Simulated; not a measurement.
An input and the part of its output that reports the observables at the nuclei.

The start is a structure deposited in the COD.

```yaml
crystal:
  lattice:
    - [2.5, -2.86, 0.0]
    - [2.5, 2.86, 0.0]
    - [0.0, 0.0, 11.12]
  atoms:
    - { symbol: Sn, position: [0.0, 0.0, 0.0] }
    - { symbol: Sn, position: [0.0, 0.0, 0.5] }
    - { symbol: Sn, position: [0.559, 0.441, 0.254] }
    - { symbol: Sn, position: [0.441, 0.559, 0.754] }
    - { symbol: O, position: [0.93, 0.43, 0.38] }
    - { symbol: O, position: [0.07, 0.57, 0.88] }
    - { symbol: O, position: [0.57, 0.07, 0.38] }
    - { symbol: O, position: [0.43, 0.93, 0.88] }
kpoints:
  mp_grid: { grid: [5, 5, 2] }
scf:
  occupations: { method: fermi_dirac, width: 0.02 }
hamiltonian:
  xc: pbe
  pseudopotentials: { kind: paw, frozen_core: stored }
output:
  forces: true
  stress: true
  populations: true
  efg: { quadrupole_moments_barn: { Sn: -0.132, O: -0.02558 } }
  write_density: true
  write_potential: true
  elf: true
  volumetric_format: npy
relax:
  f_tol: 0.02
  max_steps: 60
```

The quadrupole moment typed for Sn is that of the 23.9 keV Mössbauer state of ¹¹⁹Sn; the ground state has I = 1/2 and no quadrupole moment.

```sh
dft run input.yaml --threads 1 --pin off --max-ram 3072MiB --backend cpu --events-out ev --progress --plain --runs-dir out
```

The run relaxes the ions first, and the block belongs to the relaxed positions.

Of the output, the block on the nuclei alone is shown; the set-up, the SCF iterations, energies, forces and stress are cut.

```
--- PAW observables at the nuclei: V_zz in 10²¹ V/m², potentials from the cell's mean, atoms counted from 1 ---
  atom   1  Sn V_zz =   -17.518824   η = 0.2573   by run symmetry: allowed   C_q = +55.9156 MHz
            electrostatic potential = -8171.224894 V   contact ρ = none
  atom   2  Sn V_zz =   -17.518824   η = 0.2573   by run symmetry: allowed   C_q = +55.9156 MHz
            electrostatic potential = -8171.224894 V   contact ρ = none
  atom   3  Sn V_zz =   -17.518825   η = 0.2572   by run symmetry: allowed   C_q = +55.9156 MHz
            electrostatic potential = -8171.224301 V   contact ρ = none
  atom   4  Sn V_zz =   -17.518825   η = 0.2572   by run symmetry: allowed   C_q = +55.9156 MHz
            electrostatic potential = -8171.224301 V   contact ρ = none
  atom   5  O  V_zz =    -5.139062   η = 0.4231   by run symmetry: allowed   C_q = +3.1786 MHz
            electrostatic potential = -623.982887 V   contact ρ = none
  atom   6  O  V_zz =    -5.139062   η = 0.4231   by run symmetry: allowed   C_q = +3.1786 MHz
            electrostatic potential = -623.982887 V   contact ρ = none
  atom   7  O  V_zz =    -5.139062   η = 0.4231   by run symmetry: allowed   C_q = +3.1786 MHz
            electrostatic potential = -623.982887 V   contact ρ = none
  atom   8  O  V_zz =    -5.139062   η = 0.4231   by run symmetry: allowed   C_q = +3.1786 MHz
            electrostatic potential = -623.982887 V   contact ρ = none
```

The relaxation (6 steps) took 41 s of wall time (40 s of CPU time) and 0.49 GiB at its peak, on 1 thread of AMD EPYC 9R14 (Zen 4) (x86_64; 16 cores open to the job, memory cap 3.0 GiB, no GPU), a shared host with a load of 0.1 a core.

At this cell the PBE pressure is 2.1 GPa (principal stresses up to 13 GPa in size), so it isn't the equilibrium cell of PBE. The entry's cell may itself be off. Without spin–orbit coupling (the program notes it for Sn) the gradients can shift by some per cent, and by up to a factor of two, as the program warns.
